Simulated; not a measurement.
AlP:

```
P Al
1.0
     0.00000    2.72550    2.72550
     2.72550    0.00000    2.72550
     2.72550    2.72550    0.00000
P Al
1 1
Direct
  0.75000 0.75000 0.75000
  0.00000 0.00000 0.00000
```

Base run:

```yaml
Program: an electronic-structure code
Functional: LDA
Potentials_or_basis: all-electron LAPW, scalar-relativistic
Cutoff: 219 eV (chosen from the basis error)
Basis_error_allowed: 0.001 eV/atom
k_mesh: 8 × 8 × 8
Occupations: gaussian, width 0.02 eV
Spin: no spin polarisation
```

Its results: band gap on the k mesh 1.44 eV, indirect (least direct gap 3.14 eV); pressure -0.9 GPa.

**Question.** The run is repeated on the same cell with these changes: functional from LDA to PBEsol; occupations from gaussian, width 0.02 eV to gaussian, width 0.1 eV. What comes out?

**Answer.** Band gap on the k mesh 1.43 eV, indirect (least direct gap 3.24 eV); pressure 0.9 GPa.

A k mesh can miss the band edges.

Wall time of the runs with 2 atoms in the input: LDA single point, 4.1 s; PBEsol single point, 4.1 s. They ran on one thread of Arm Neoverse V2. This isn't a like-for-like benchmark. The hosts were shared, so the times are rough. The program was a development build.
